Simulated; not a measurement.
Zr$_{2}$Cu: Boltzmann equation against the high-temperature formula, calculated with an electronic-structure code

Space group I4/mmm (No. 139), 3 atoms in the cell of the first input below: a = 6.050 Å, b = 6.050 Å, c = 6.050 Å, α = 149.03°, β = 149.03°, γ = 44.37°.

The structure is a measured one, not always of the ambient phase, relaxed without spin–orbit coupling to zero pressure (pressure 0.0 GPa with this functional, without spin–orbit coupling). Functional: PBE.

Input:

```yaml
crystal:
  lattice:
    - [-1.6153661401, 1.6153661401, 5.602265764]
    - [1.6153661401, -1.6153661401, 5.602265764]
    - [1.6153661401, 1.6153661401, -5.602265764]
  atoms:
    - { symbol: Zr, position: [0.3458047121, 0.3458047121, 0.0] }
    - { symbol: Zr, position: [0.6541952879, 0.6541952879, 0.0] }
    - { symbol: Cu, position: [0.0, 0.0, 0.0] }
basis:
  ecutwfc: 420
  ecutrho_ratio: 4
kpoints:
  mp_grid: { grid: [14, 14, 14] }
hamiltonian:
  xc: pbe
scf:
  occupations: { method: methfessel_paxton, width: 0.2 }
output: {}
phonons:
  supercell: [2, 2, 2]
  qpath:
    path:
      - [[0.0, 0.0, 0.0], [0.0, 0.0, 0.5], [0.25, 0.25, 0.25], [0.0, 0.5, 0.0], [0.0, 0.0, 0.0], [0.5, 0.5, -0.5], [0.27078522, 0.72921478, -0.27078522]]
      - [[-0.27078522, 0.27078522, 0.27078522], [0.0, 0.0, 0.0]]
      - [[0.0, 0.0, 0.5], [-0.04157043, 0.04157043, 0.5]]
      - [[0.5, 0.5, -0.04157043], [0.5, 0.5, -0.5]]
    npoints: 6
  electrical_resistivity: { mesh: [28, 28, 28], temperatures: [50, 100, 200, 300, 500] }
  superconductivity: { mesh: [28, 28, 28], eliashberg_equations: false }
```

```bash
dft run input.yaml --threads 8 --pin off --max-ram 15360MiB --backend cpu --events-out ev --progress --plain --runs-dir out
```

Time: 27 min on 8 threads of Intel(R) Xeon(R) Processor @ 2.50GHz (Skylake/Cascade Lake) (shared host), peak memory 10 GiB.

λ_tr,xx from the finest mesh down: 0.383, 0.385, 0.410. The next coarser mesh moves the resistivity at 300 K by 2 % along the axis that moves most.

The run gives λ_tr,xx = 0.383 and a Drude plasma energy ħω_p,xx = 4.08 eV.

**Question.** Estimate the resistivity along x at 300 K from the high-temperature formula.

**Answer.** ħ/τ = 2π λ_tr k_B T = 0.0622 eV and ρ = 1/(ε0 ω_p² τ) = 27.78 μΩ cm. The Boltzmann solution gives 25.10 μΩ cm, so the estimate is 11 % high.

```json
{"T (K)": "50", "ρ_xx (μΩ cm)": "1.85", "ρ_zz (μΩ cm)": "2.43", "formula, xx": "4.63", "R_H, field along x (10⁻¹¹ m³/C)": "0.99*", "R_H, field along z (10⁻¹¹ m³/C)": "-7.33"}
{"T (K)": "100", "ρ_xx (μΩ cm)": "6.70", "ρ_zz (μΩ cm)": "8.52", "formula, xx": "9.26", "R_H, field along x (10⁻¹¹ m³/C)": "5.27", "R_H, field along z (10⁻¹¹ m³/C)": "-7.54"}
{"T (K)": "200", "ρ_xx (μΩ cm)": "16.27", "ρ_zz (μΩ cm)": "20.43", "formula, xx": "18.52", "R_H, field along x (10⁻¹¹ m³/C)": "10.7", "R_H, field along z (10⁻¹¹ m³/C)": "-7.07"}
{"T (K)": "300", "ρ_xx (μΩ cm)": "25.10", "ρ_zz (μΩ cm)": "31.53", "formula, xx": "27.78", "R_H, field along x (10⁻¹¹ m³/C)": "15.4", "R_H, field along z (10⁻¹¹ m³/C)": "-6.94*"}
{"T (K)": "500", "ρ_xx (μΩ cm)": "41.59", "ρ_zz (μΩ cm)": "52.44", "formula, xx": "46.30", "R_H, field along x (10⁻¹¹ m³/C)": "23.7", "R_H, field along z (10⁻¹¹ m³/C)": "-7.19*"}
```

A star marks Hall coefficients that aren't converged: the next coarser mesh moves them by over a fifth (field along z at 300 K: -6.94 against -8.52). The sign of R_H depends on the direction of the field, so it shows no single kind of carrier. At 300 K the next coarser mesh moves R_H by up to 23 %.

At 50 K the solution is 0.4 times the linear formula, and at 500 K 0.90 times. The formula is meant for temperatures above the phonon energies and for bands that vary little within k_B T.

Caveats: small supercell, couplings not converged in it.

The simple formula fails at low temperature because it treats every phonon as classically populated. At 50 K the higher-energy modes are largely frozen out and the remaining small-angle scattering relaxes the current poorly, so the resistivity falls well below the linear law. The shortfall at 500 K has a different origin, since the ratio no longer climbs towards one above 300 K. It probably reflects scattering that varies over the Fermi surface, which the full solution exploits by shifting current to longer-lived states, or bands that change within the thermal window.

Resistivity is higher along z than along x at every temperature, by a nearly constant factor above 100 K. This suggests that anisotropic Fermi velocities matter more than the phonon populations. With the field along x, the Hall coefficient rises from 100 K to 500 K, which points to a changing balance between electron-like and hole-like parts of the Fermi surface. Because formula and solution share the same electron–phonon coupling, their agreement tests the transport approximation, not the absolute resistivity.
